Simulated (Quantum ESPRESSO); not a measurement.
# TiAs (P6_3/mmc) in Quantum ESPRESSO: notebook

Runs on TiAs. Level: PBEsol. Tasks: band structure.

Everything below comes from runs of Quantum ESPRESSO 7.5. Logs are shortened: lines on timing, memory, paths and dates and some standing lists are left out, and cuts for length are marked.

## Step 1: The crystal as given

Symmetry: P6_3/mmc, No. 194, hexagonal system. Conventional cell: a = 3.680 Å, b = 3.680 Å, c = 6.024 Å, α = 90.00°, β = 90.00°, γ = 120.00°. As (site symmetry -6m2) is surrounded by 6 Ti at 2.60 Å. Around Ti (site symmetry -3m) lie 6 As at 2.60 Å.

The cell is a database's computed one.

## Step 2: Band structure, PBEsol

Contents of pw.in:

```
&CONTROL
  calculation = 'scf'
  prefix = 'pwscf'
  outdir = './tmp'
  pseudo_dir = './pseudo'
  tprnfor = .true.
  tstress = .true.
  disk_io = 'low'
/
&SYSTEM
  ibrav = 0
  celldm(1) = 8
  nat = 4
  ntyp = 2
  ecutwfc = 84
  nbnd = 37
  occupations = 'smearing'
  smearing = 'fd'
  degauss = 0.00367493
/
&ELECTRONS
  conv_thr = 8d-10
  electron_maxstep = 120
  mixing_beta = 0.5
/
ATOMIC_SPECIES
As    74.9216 As.upf
Ti    47.8670 Ti.upf
CELL_PARAMETERS alat
  0.8693183083036   0.0000000000000   0.0000000000000
 -0.4346591541518   0.7528517389669   0.0000000000000
  0.0000000000000   0.0000000000000   1.4228851214419
ATOMIC_POSITIONS crystal
As     0.3333333333    0.6666666667    0.2500000000
As     0.6666666667    0.3333333333    0.7500000000
Ti     0.0000000000    0.0000000000    0.0000000000
Ti     0.0000000000    0.0000000000    0.5000000000
K_POINTS automatic
8 8 5 0 0 0
```

Contents of bands.in:

```
&CONTROL
  calculation = 'bands'
  prefix = 'pwscf'
  outdir = './tmp'
  pseudo_dir = './pseudo'
  disk_io = 'low'
  verbosity = 'high'
/
&SYSTEM
  ibrav = 0
  celldm(1) = 8
  nat = 4
  ntyp = 2
  ecutwfc = 84
  nbnd = 37
  occupations = 'smearing'
  smearing = 'fd'
  degauss = 0.00367493
/
&ELECTRONS
  conv_thr = 1d-08
  electron_maxstep = 120
  mixing_beta = 0.5
  diago_full_acc = .true.
  startingwfc = 'random'
/
ATOMIC_SPECIES
As    74.9216 As.upf
Ti    47.8670 Ti.upf
CELL_PARAMETERS alat
  0.8693183083036   0.0000000000000   0.0000000000000
 -0.4346591541518   0.7528517389669   0.0000000000000
  0.0000000000000   0.0000000000000   1.4228851214419
ATOMIC_POSITIONS crystal
As     0.3333333333    0.6666666667    0.2500000000
As     0.6666666667    0.3333333333    0.7500000000
Ti     0.0000000000    0.0000000000    0.0000000000
Ti     0.0000000000    0.0000000000    0.5000000000
K_POINTS crystal
60
 0.0000000000  0.0000000000  0.0000000000 1
 0.0625000000  0.0000000000  0.0000000000 1
 0.1250000000  0.0000000000  0.0000000000 1
 0.1875000000  0.0000000000  0.0000000000 1
 0.2500000000  0.0000000000  0.0000000000 1
 0.3125000000  0.0000000000  0.0000000000 1
 0.3750000000  0.0000000000  0.0000000000 1
 0.4375000000  0.0000000000  0.0000000000 1
 0.5000000000  0.0000000000  0.0000000000 1
 0.4583333333  0.0833333333  0.0000000000 1
 0.4166666667  0.1666666667  0.0000000000 1
 0.3750000000  0.2500000000  0.0000000000 1
 0.3333333333  0.3333333333  0.0000000000 1
 0.2962962963  0.2962962963  0.0000000000 1
 0.2592592593  0.2592592593  0.0000000000 1
 0.2222222222  0.2222222222  0.0000000000 1
 0.1851851852  0.1851851852  0.0000000000 1
 0.1481481481  0.1481481481  0.0000000000 1
 0.1111111111  0.1111111111  0.0000000000 1
 0.0740740741  0.0740740741  0.0000000000 1
 0.0370370370  0.0370370370  0.0000000000 1
 0.0000000000  0.0000000000  0.0000000000 1
 0.0000000000  0.0000000000  0.1250000000 1
 0.0000000000  0.0000000000  0.2500000000 1
 0.0000000000  0.0000000000  0.3750000000 1
 0.0000000000  0.0000000000  0.5000000000 1
 0.0625000000  0.0000000000  0.5000000000 1
 0.1250000000  0.0000000000  0.5000000000 1
 0.1875000000  0.0000000000  0.5000000000 1
 0.2500000000  0.0000000000  0.5000000000 1
 0.3125000000  0.0000000000  0.5000000000 1
 0.3750000000  0.0000000000  0.5000000000 1
 0.4375000000  0.0000000000  0.5000000000 1
 0.5000000000  0.0000000000  0.5000000000 1
 0.4666666667  0.0666666667  0.5000000000 1
 0.4333333333  0.1333333333  0.5000000000 1
 0.4000000000  0.2000000000  0.5000000000 1
 0.3666666667  0.2666666667  0.5000000000 1
 0.3333333333  0.3333333333  0.5000000000 1
 0.3000000000  0.3000000000  0.5000000000 1
 0.2666666667  0.2666666667  0.5000000000 1
 0.2333333333  0.2333333333  0.5000000000 1
 0.2000000000  0.2000000000  0.5000000000 1
 0.1666666667  0.1666666667  0.5000000000 1
 0.1333333333  0.1333333333  0.5000000000 1
 0.1000000000  0.1000000000  0.5000000000 1
 0.0666666667  0.0666666667  0.5000000000 1
 0.0333333333  0.0333333333  0.5000000000 1
 0.0000000000  0.0000000000  0.5000000000 1
 0.5000000000  0.0000000000  0.5000000000 1
 0.5000000000  0.0000000000  0.4000000000 1
 0.5000000000  0.0000000000  0.3000000000 1
 0.5000000000  0.0000000000  0.2000000000 1
 0.5000000000  0.0000000000  0.1000000000 1
 0.5000000000  0.0000000000  0.0000000000 1
 0.3333333333  0.3333333333  0.0000000000 1
 0.3333333333  0.3333333333  0.1250000000 1
 0.3333333333  0.3333333333  0.2500000000 1
 0.3333333333  0.3333333333  0.3750000000 1
 0.3333333333  0.3333333333  0.5000000000 1
```

Potentials or basis: PseudoDojo 0.4.1 SR PBEsol standard.

The run is started by

```sh
OMP_NUM_THREADS=1 mpirun -n 2 pw.x -nk 2 -in pw.in > pw.out
OMP_NUM_THREADS=1 mpirun -n 2 pw.x -nk 2 -in bands.in > bands.out
```

pw.out:

```text
This program is part of the open-source Quantum ESPRESSO suite
     for quantum simulation of materials; please cite
[... 13 lines left out ...]
     --------------------
     sticks:   dense  smooth     PW     G-vecs:    dense   smooth      PW
     Sum        1123    1123    313                49645    49645    7487

     Using Slab Decomposition

     bravais-lattice index     =            0
     lattice parameter (alat)  =       8.0000  a.u.
     unit-cell volume          =     476.7910 (a.u.)^3
     number of atoms/cell      =            4
     number of atomic types    =            2
     number of electrons       =        54.00
     number of Kohn-Sham states=           37
     kinetic-energy cutoff     =      84.0000  Ry
     charge density cutoff     =     336.0000  Ry
     scf convergence threshold =      8.0E-10
     mixing beta               =       0.5000
     number of iterations used =            8  plain     mixing
     Exchange-correlation= PBESOL
                           (   1   4  10   8   0   0   0)

     celldm(1)=   8.000000  celldm(2)=   0.000000  celldm(3)=   0.000000
     celldm(4)=   0.000000  celldm(5)=   0.000000  celldm(6)=   0.000000

     crystal axes: (cart. coord. in units of alat)
               a(1) = (   0.869318   0.000000   0.000000 )
               a(2) = (  -0.434659   0.752852   0.000000 )
               a(3) = (   0.000000   0.000000   1.422885 )

     reciprocal axes: (cart. coord. in units 2 pi/alat)
               b(1) = (  1.150327  0.664141 -0.000000 )
               b(2) = (  0.000000  1.328283  0.000000 )
               b(3) = (  0.000000 -0.000000  0.702797 )

     PseudoPot. # 1 for As read from file:
     As.upf
     Pseudo is Norm-conserving + core correction, Zval = 15.0
     Generated using ONCVPSP code by D. R. Hamann
     Using radial grid of 1342 points,  6 beta functions with:
                l(1) =   0
                l(2) =   0
                l(3) =   1
                l(4) =   1
                l(5) =   2
                l(6) =   2

     PseudoPot. # 2 for Ti read from file:
     Ti.upf
     Pseudo is Norm-conserving + core correction, Zval = 12.0
     Generated using ONCVPSP code by D. R. Hamann
     Using radial grid of 1586 points,  6 beta functions with:
                l(1) =   0
                l(2) =   0
                l(3) =   1
                l(4) =   1
                l(5) =   2
                l(6) =   2

     atomic species   valence    mass     pseudopotential
     As               15.00    74.92160     As( 1.00)
     Ti               12.00    47.86700     Ti( 1.00)

     24 Sym. Ops., with inversion, found (12 have fractional translation)

   Cartesian axes

     site n.     atom                  positions (alat units)
         1        As     tau(   1) = (  -0.0000000   0.5019012   0.3557213  )
         2        As     tau(   2) = (   0.4346592   0.2509506   1.0671638  )
         3        Ti     tau(   3) = (   0.0000000   0.0000000   0.0000000  )
         4        Ti     tau(   4) = (   0.0000000   0.0000000   0.7114426  )

     number of k points=    30  Fermi-Dirac smearing, width (Ry)=  0.0037
                       cart. coord. in units 2pi/alat
        k(    1) = (   0.0000000   0.0000000   0.0000000), wk =   0.0062500
        k(    2) = (   0.0000000   0.0000000   0.1405595), wk =   0.0125000
        k(    3) = (   0.0000000   0.0000000   0.2811190), wk =   0.0125000
        k(    4) = (   0.0000000   0.1660353   0.0000000), wk =   0.0375000
        k(    5) = (   0.0000000   0.1660353   0.1405595), wk =   0.0750000
        k(    6) = (   0.0000000   0.1660353   0.2811190), wk =   0.0750000
[... 22 lines left out ...]
        k(   29) = (   0.2875817   0.6641414   0.1405595), wk =   0.0750000
        k(   30) = (   0.2875817   0.6641414   0.2811190), wk =   0.0750000

     Dense  grid:    49645 G-vectors     FFT dimensions: (  45,  45,  72)

     Initial potential from superposition of free atoms

     starting charge      53.9966, renormalised to      54.0000
     Starting wfcs are   38 randomized atomic wfcs

     Self-consistent Calculation

     iteration #  1     ecut=    84.00 Ry     beta= 0.50
     Davidson diagonalization with overlap
     ethr =  1.00E-02,  avg # of iterations =  4.2

     Threshold (ethr) on eigenvalues was too large:
     Diagonalizing with lowered threshold

     Davidson diagonalization with overlap
     ethr =  1.93E-04,  avg # of iterations =  5.8

     total energy              =    -661.18353622 Ry
     estimated scf accuracy    <       0.12625561 Ry
[... 50 lines left out ...]
     iteration #  9     ecut=    84.00 Ry     beta= 0.50
     Davidson diagonalization with overlap
     ethr =  3.32E-12,  avg # of iterations =  4.3

     End of self-consistent calculation

          k = 0.0000 0.0000 0.0000 (  6243 PWs)   bands (ev):

   -43.7363 -43.7077 -22.0633 -22.0633 -22.0564 -22.0564 -22.0402 -22.0393
   -22.0393 -22.0392 -22.0289 -22.0289 -20.1453 -20.1453 -20.1326 -20.1146
   -20.1146 -19.8514   0.5649   2.6673   7.3878  10.5036  10.5036  12.0184
    13.1593  13.1593  13.3189  13.3189  14.1607  14.2024  14.2024  14.8957
    14.8957  16.4877  17.5963  18.6833  18.6833
[... 83 lines left out ...]
   -43.7227 -43.7140 -22.0662 -22.0634 -22.0604 -22.0603 -22.0378 -22.0376
   -22.0327 -22.0309 -22.0282 -22.0266 -20.1968 -20.1833 -20.1490 -20.1349
   -20.0172 -19.9327   2.2637   2.4944   8.2701   8.5086  10.7023  10.9236
    10.9627  11.3352  12.7042  13.3209  14.2635  14.4130  14.9351  15.1758
    16.0099  16.5754  16.9404  17.1900  18.2212

          k = 0.0000-0.6641 0.0000 (  6188 PWs)   bands (ev):

   -43.7316 -43.7037 -22.0735 -22.0667 -22.0555 -22.0531 -22.0398 -22.0371
   -22.0355 -22.0290 -22.0274 -22.0246 -20.2233 -20.1773 -20.1682 -20.1199
   -20.1066 -19.8346   2.5140   2.6249   7.6745   9.6745   9.8614  10.3375
    10.4651  11.8385  11.9450  13.9479  14.4263  14.4522  14.6872  14.9309
    15.3582  16.3005  17.5995  18.4133  18.7327

          k = 0.0000-0.6641 0.1406 (  6196 PWs)   bands (ev):

   -43.7290 -43.7064 -22.0717 -22.0660 -22.0573 -22.0552 -22.0386 -22.0370
   -22.0348 -22.0284 -22.0281 -22.0249 -20.2189 -20.1817 -20.1636 -20.1245
   -20.0811 -19.8610   2.5344   2.6235   7.7044   8.9226  10.4420  10.5273
    10.5672  11.7273  12.0857  13.8197  14.4818  14.6052  14.7326  15.0400
    15.2633  16.4664  17.3265  17.8863  18.3109

          k = 0.0000-0.6641 0.2811 (  6218 PWs)   bands (ev):

   -43.7220 -43.7134 -22.0668 -22.0641 -22.0609 -22.0606 -22.0372 -22.0368
   -22.0327 -22.0300 -22.0271 -22.0258 -20.2074 -20.1932 -20.1515 -20.1365
   -20.0138 -19.9298   2.5776   2.6113   7.8615   8.2577  10.6925  10.8379
    10.8573  11.2827  12.6998  13.3849  14.5585  14.6426  14.8573  15.0441
    15.6933  16.7061  16.9479  17.5369  17.6892
[... 115 lines left out ...]
   -43.7216 -43.7129 -22.0671 -22.0658 -22.0610 -22.0597 -22.0362 -22.0361
   -22.0319 -22.0289 -22.0273 -22.0269 -20.1944 -20.1814 -20.1716 -20.1583
   -20.0115 -19.9278   2.7226   2.7277   8.4352   8.6219   9.5431  10.0875
    10.6841  10.6960  13.4992  13.6189  14.2627  14.6351  14.8092  15.0550
    15.2693  15.6855  17.7439  17.9407  19.5343

     the Fermi energy is    13.3798 ev

!    total energy              =    -661.21739363 Ry
     estimated scf accuracy    <          1.1E-10 Ry
     smearing contrib. (-TS)   =      -0.00260108 Ry
     internal energy E=F+TS    =    -661.21479255 Ry

     The total energy is F=E-TS. E is the sum of the following terms:
     one-electron contribution =    -272.72397414 Ry
     hartree contribution      =     162.09466119 Ry
     xc contribution           =    -128.83535812 Ry
     ewald contribution        =    -421.75012149 Ry

     convergence has been achieved in   9 iterations

     Forces acting on atoms (cartesian axes, Ry/au):

     atom    1 type  1   force =    -0.00000000    0.00000000    0.00000000
     atom    2 type  1   force =     0.00000000   -0.00000000    0.00000000
     atom    3 type  2   force =     0.00000000    0.00000000   -0.00000000
     atom    4 type  2   force =     0.00000000    0.00000000    0.00000000

     Total force =     0.000000     Total SCF correction =     0.000000

     Computing stress (Cartesian axis) and pressure

          total   stress  (Ry/bohr**3)                   (kbar)     P=      -35.01
  -0.00027707   0.00000000   0.00000000          -40.76        0.00        0.00
   0.00000000  -0.00027707   0.00000000            0.00      -40.76        0.00
   0.00000000   0.00000000  -0.00015988            0.00        0.00      -23.52

=------------------------------------------------------------------------------=
   JOB DONE.
=------------------------------------------------------------------------------=
```

Wall time 3 min (2 MPI ranks of Arm Neoverse V2, shared host); peak memory 0.36 GiB.

What came out:

```yaml
Free_energy: -8996.3209 eV
Pressure: -3.5 GPa
Band_gap_on_the_k_mesh: none (metal or under the smearing width)
```

Stress tensor (GPa, compression positive):
```
-4.08  0.00  0.00
 0.00 -4.08  0.00
 0.00  0.00 -2.35
```

Levels at the corners of the path, in eV from the Fermi level:
```
point  band 25  band 26  band 27  band 28  band 29  band 30
    Γ    -0.22    -0.22    -0.06    -0.06     0.78     0.82
    M    -2.91    -1.54    -1.43     0.57     1.05     1.07
    K    -3.13    -2.31     0.28     0.88     0.88     1.00
    Γ    -0.22    -0.22    -0.06    -0.06     0.78     0.82
    A    -2.00    -2.00     0.38     0.38     0.38     0.38
    L    -2.32    -2.32    -0.32    -0.32     1.22     1.22
    H    -2.68    -2.68     0.23     0.23     0.95     0.95
    A    -2.00    -2.00     0.38     0.38     0.38     0.38
    L    -2.32    -2.32    -0.32    -0.32     1.22     1.22
    M    -2.91    -1.54    -1.43     0.57     1.05     1.07
    K    -3.13    -2.31     0.28     0.88     0.88     1.00
    H    -2.68    -2.68     0.23     0.23     0.95     0.95
```

## Step 3: Band structure, PBEsol, spin-orbit coupling, no magnetisation

Changes to pw.in since step 2:

```diff
@@ -15,3 +15,3 @@
   ecutwfc = 84
-  nbnd = 37
+  nbnd = 74
   occupations = 'smearing'
@@ -19,2 +19,4 @@
   degauss = 0.00367493
+  noncolin = .true.
+  lspinorb = .true.
 /
```

Changes to bands.in since step 2:

```diff
@@ -14,3 +14,3 @@
   ecutwfc = 84
-  nbnd = 37
+  nbnd = 74
   occupations = 'smearing'
@@ -18,2 +18,4 @@
   degauss = 0.00367493
+  noncolin = .true.
+  lspinorb = .true.
 /
```

Potentials or basis: PseudoDojo 0.4 FR PBEsol standard.

The run is started by

```sh
OMP_NUM_THREADS=1 mpirun -n 2 pw.x -nk 2 -in pw.in > pw.out
OMP_NUM_THREADS=1 mpirun -n 2 pw.x -nk 2 -in bands.in > bands.out
```

It took 17 min on 2 MPI ranks of Arm Neoverse V2, shared host; peak memory 1.1 GiB.

Results (log left out):

```
Free energy            : -8994.9214 eV
Pressure               : -3.4 GPa
Band gap on the k mesh : none (metal or under the smearing width)
```

Stress tensor (GPa, compression positive):
```
-3.98  0.00  0.00
 0.00 -3.98  0.00
 0.00  0.00 -2.24
```

Levels at the corners of the path, in eV from the Fermi level:
```
point  band 50  band 51  band 52  band 53  band 54  band 55  band 56  band 57  band 58  band 59
    Γ    -0.22    -0.22    -0.22    -0.07    -0.07    -0.05    -0.05     0.54     0.54     0.93
    M    -2.91    -1.54    -1.54    -1.43    -1.43     0.57     0.57     1.04     1.04     1.07
    K    -3.12    -2.30    -2.30     0.28     0.28     0.86     0.86     0.91     0.91     0.99
    Γ    -0.22    -0.22    -0.22    -0.07    -0.07    -0.05    -0.05     0.54     0.54     0.93
    A    -1.95    -1.95    -1.95     0.38     0.38     0.38     0.38     0.38     0.38     0.38
    L    -2.31    -2.31    -2.31    -0.32    -0.32    -0.32    -0.32     1.22     1.22     1.22
    H    -2.69    -2.66    -2.66     0.23     0.23     0.23     0.23     0.95     0.95     0.96
    A    -1.95    -1.95    -1.95     0.38     0.38     0.38     0.38     0.38     0.38     0.38
    L    -2.31    -2.31    -2.31    -0.32    -0.32    -0.32    -0.32     1.22     1.22     1.22
    M    -2.91    -1.54    -1.54    -1.43    -1.43     0.57     0.57     1.04     1.04     1.07
    K    -3.12    -2.30    -2.30     0.28     0.28     0.86     0.86     0.91     0.91     0.99
    H    -2.69    -2.66    -2.66     0.23     0.23     0.23     0.23     0.95     0.95     0.96
```
